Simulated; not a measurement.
A run on WO$_{3}$ that went wrong

The input below was meant for crystalline WO$_{3}$, with PBE, plane waves and PAW.

```yaml
crystal:
  lattice:
    - [5.3031, 0.0, 0.0]
    - [0.0, 5.3031, 0.0]
    - [0.0, 0.0, 3.9348]
  atoms:
    - { symbol: W, position: [2.6516, 0.0, 3.6735] }
    - { symbol: W, position: [0.0, 2.6516, 0.2613] }
    - { symbol: O, position: [1.3258, 3.9773, 0.0] }
    - { symbol: O, position: [3.9773, 3.9773, 0.0] }
    - { symbol: O, position: [3.9773, 1.3258, 0.0] }
    - { symbol: O, position: [1.3258, 1.3258, 0.0] }
    - { symbol: O, position: [2.6516, 0.0, 1.9438] }
    - { symbol: O, position: [0.0, 2.6516, 1.991] }
basis:
  ecutwfc: 420
kpoints:
  mp_grid: { grid: [4, 4, 6] }
hamiltonian:
  xc: pbe
scf:
  occupations: { method: gaussian, width: 0.1 }
  max_iter: 51
output:
  forces: true
  stress: true
  eigenvalues: true
```

Command:

```bash
dft run input.yaml --threads 2 --pin off --max-ram 5120MiB --backend cpu --events-out ev --progress --plain --runs-dir out
```

From the log (HF is the Harris–Foulkes energy, dr2 the density residual in eV):

```text
Pseudopotential: W, paw, valence charge 14, recommended cutoff 420 eV (normal)
Pseudopotential: O, paw, valence charge 6, recommended cutoff 420 eV (normal)
Crystal: 8 atoms, lattice volume = 110.658 Å³
Basis set: ecut = 420 eV, 2141 PW (Γ), exchange–correlation on 72×72×54 points (8 copies of the dense FFT grid, shifted against one another)
Bands: 40, of which v1, the nominal top of the filled ones, is band 32 counted from 1 (31 counted from 0)
Symmetry: 1 space group operations
Space group: P1 (ITA 1), of the structure as read, at distance tolerance 4.8e-5 Å
k-points: 52 of 96 (time reversal used)
Initial density: superposition of atomic densities, corrected by the library's trained network
SCF iter   1: HF=-24075.792500 eV  Δρ=1.86e-1  dr2=4.28e1
SCF iter   2: HF=-24067.415078 eV  Δρ=7.08e-2  dr2=3.04e0
SCF iter   3: HF=-24067.360423 eV  Δρ=2.30e-2  dr2=6.47e-1
SCF iter   4: HF=-24067.298259 eV  Δρ=9.89e-3  dr2=1.20e-1
   ...
SCF iter  11: HF=-24067.288862 eV  Δρ=2.57e-5  dr2=6.76e-7
SCF iter  12: HF=-24067.288862 eV  Δρ=9.76e-6  dr2=1.09e-7
SCF iter  13: F=-24067.288862 eV  HF=-24067.288862 eV  Δρ=4.38e-6  dr2=2.01e-8
SCF 1 converged in 13 iterations: F = -24067.288862 eV  dr2 = 2.01e-8
SCF converged after 13 iterations
Free energy (F): -24067.288862 eV
E sigma→0 (E₀):  -24067.271707 eV
Entropy (-TS):   -0.034311 eV (-4.289 meV/atom)
Fermi energy:    8.532679 eV
--- Forces (eV/Å), atoms counted from 1 ---
  atom   1  W     -2.43202720     1.87067266  -231.11741335
  atom   2  W      2.17652281    -2.30464417   231.07348863
  atom   3  O     -3.51652193    -0.98166931    -0.57444374
  atom   4  O      4.13008020     4.81708371     1.01378574
  atom   5  O     -1.43602006    -3.90599218     1.41351208
  atom   6  O      1.32221491     1.07919871     0.07413012
  atom   7  O     -0.28445991     0.07922113   230.80699107
  atom   8  O      0.04012732    -0.65386017  -232.69015279
--- Stress (GPa, compression-positive) ---
       43.244296      -1.672637       5.760723
       -1.672637      47.661023      -5.454767
        5.760725      -5.454763     712.424464
  P = ⅓ Tr σ = 267.7766 GPa (2677.766 kbar)
```

**Question.** The run finished without an error. What is wrong all the same?

**Answer.** The fault is Cartesian positions typed as fractional ones. The positions, taken modulo the cell, no longer form the crystal. The cure is fractional positions.

The change to the input (which also takes the mesh and smearing and iteration limit of the reference run):

```diff
 crystal:
   atoms:
-    - { symbol: W, position: [2.6516, 0.0, 3.6735] }
-    - { symbol: W, position: [0.0, 2.6516, 0.2613] }
-    - { symbol: O, position: [1.3258, 3.9773, 0.0] }
-    - { symbol: O, position: [3.9773, 3.9773, 0.0] }
-    - { symbol: O, position: [3.9773, 1.3258, 0.0] }
-    - { symbol: O, position: [1.3258, 1.3258, 0.0] }
-    - { symbol: O, position: [2.6516, 0.0, 1.9438] }
-    - { symbol: O, position: [0.0, 2.6516, 1.991] }
+    - { symbol: W, position: [0.5, 0.0, 0.9336] }
+    - { symbol: W, position: [0.0, 0.5, 0.0664] }
+    - { symbol: O, position: [0.25, 0.75, 0.0] }
+    - { symbol: O, position: [0.75, 0.75, 0.0] }
+    - { symbol: O, position: [0.75, 0.25, 0.0] }
+    - { symbol: O, position: [0.25, 0.25, 0.0] }
+    - { symbol: O, position: [0.5, 0.0, 0.494] }
+    - { symbol: O, position: [0.0, 0.5, 0.506] }
 kpoints:
-  mp_grid: { grid: [4, 4, 6] }
+  mp_grid: { grid: [6, 6, 8] }
 scf:
-  occupations: { method: gaussian, width: 0.1 }
-  max_iter: 51
+  occupations: { method: gaussian, width: 0.02 }
```

With the mended input the run converges and gives a pressure of 7.63 GPa, a largest force of 1.060 eV/Å, a gap on the mesh of 0.65 eV. The faulty run's energy lay 13.68 eV per atom higher.

The mended run took 16 s on 2 threads of Intel(R) Xeon(R) Processor @ 2.50GHz (Skylake/Cascade Lake), on a shared host, peak memory 0.49 GiB.

This form isn't the usual stable structure of the compound.